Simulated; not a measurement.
The system is ZrSeS.

```
Zr Se S
1.0
     3.75002    0.00000    0.00000
    -1.87501    3.24762    0.00000
     0.00000    0.00000    6.23482
Zr Se S
1 1 1
Cartesian
  0.0000 0.0000 0.0780
  1.8750 1.0825 4.6972
  0.0000 2.1651 1.4596
```

The cell comes from a database or a generator and needn't be the stable form of this composition.

| Property | Result |
| --- | --- |
| Program | unnamed code |
| Task | relaxation of cell and atoms |
| Functional | PBEsol |
| Potentials or basis | built-in PAW earlier set |
| Cutoff | 580 eV (not typed: the program's choice for these potentials) |
| k mesh | 8 × 8 × 5 |
| Occupations | fermi-dirac, width 0.05 eV |
| Spin | no spin polarisation |

At the start: volume 25.31 Å³/atom.

Task: How do energy, volume and symmetry change on relaxing?

Result: It ends after 7 steps and the volume is 23.57 Å³/atom (-6.9 %); space group P3m1 (No. 156, to 0.05 Å).

Step by step:
```csv
step,energy change (eV),largest force (eV/Å),volume (Å³)
1,0.0000,0.1750,75.93
2,-0.0070,0.0263,69.68
3,-0.0276,0.0391,72.08
4,-0.0288,0.0138,71.47
5,-0.0294,0.0144,70.40
6,-0.0295,0.0034,70.70
7,-0.0294,0.0034,70.70
```

Final structure:
```cif
data_structure
_symmetry_space_group_name_H-M 'P 1'
_symmetry_Int_Tables_number 1
_cell_length_a 3.6805
_cell_length_b 3.6805
_cell_length_c 6.0271
_cell_angle_alpha 90.000
_cell_angle_beta 90.000
_cell_angle_gamma 120.000
_cell_volume 70.70
loop_
_atom_site_label
_atom_site_type_symbol
_atom_site_fract_x
_atom_site_fract_y
_atom_site_fract_z
_atom_site_occupancy
Zr1 Zr 0.00000 0.00000 0.01326 1
Se1 Se 0.66667 0.33333 0.74167 1
S1 S 0.33333 0.66667 0.24508 1
```

Caveat: the plane-wave basis is chosen anew once the cell has moved, so the energies of steps on either side of that aren't comparable; this functional lacks dispersion, which binds the layers, so the pressure and a relaxed spacing across them are unreliable; the PAW data sets come from PBE, with cores solved anew for the run's functional, which leaves a small shift of forces and pressure.

The PBEsol cell relaxation behind this (3 atoms in its input) took 1.8 min of wall time on 2 threads of Intel Xeon at 2.5 GHz (Skylake/Cascade Lake), with a peak memory of 0.46 GiB. Command: `dft run input.yaml --threads 2 --pin off --max-ram 5632MiB --backend cpu --events-out ev --progress --plain --runs-dir out`. The host was shared, so the time is rough. The program was a development build.
